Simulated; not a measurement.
# LDA, PBE, PBEsol and r²SCAN on InSb

```
In Sb
1.0
     2.91900    0.00000    0.00000
     0.00000    5.61800    0.00000
     0.00000    0.00000    3.06600
In Sb
1 1
Direct
  0.00000 0.00000 0.00000
  0.00000 0.50000 0.75000
```

Atoms are numbered in the order listed.

The cell comes from COD entry 1540804, which wasn't checked; take it as a given geometry. Its inner coordinates are ideal values, not refined ones.

No spin–orbit coupling, which matters for the heavy atoms here.

One fixed cell is solved with several functionals by LAPW (all electrons), scalar-relativistically. A positive pressure means that the functional wants a larger cell.

Sampling and basis: a Γ-centred 14×7×13 k mesh, Fermi–Dirac smearing of 0.08 eV, basis error target 1 meV/atom, no spin polarisation.

Task: One of the runs gave P (GPa) = 6.40, force In1 z (eV/Å) = 0.190, lowest level at Γ above −25 eV, from the valence-band top or, without a gap, the Fermi level (eV) = -15.04. Which setting was it?
A. LDA
B. r²SCAN
C. PBE
D. PBEsol

Result: D. The full set:
```
setting  P (GPa)  force In1 z (eV/Å)  lowest level at Γ above −25 eV, from the valence-band top or, without a gap, the Fermi level (eV)
    PBE     9.92               0.220                                                                                             -15.13
    LDA     4.55               0.147                                                                                             -15.02
 PBEsol     6.40               0.190                                                                                             -15.04
 r²SCAN     8.59               0.157                                                                                             -15.76
```

Run times: 4 timed runs behind this (inputs of 2 atoms) took 76 s to 2.2 min of wall time each, on one thread of Intel Xeon Platinum 8488C (Sapphire Rapids), where recorded. Some hosts were shared, so the times are rough. The program was a development build.
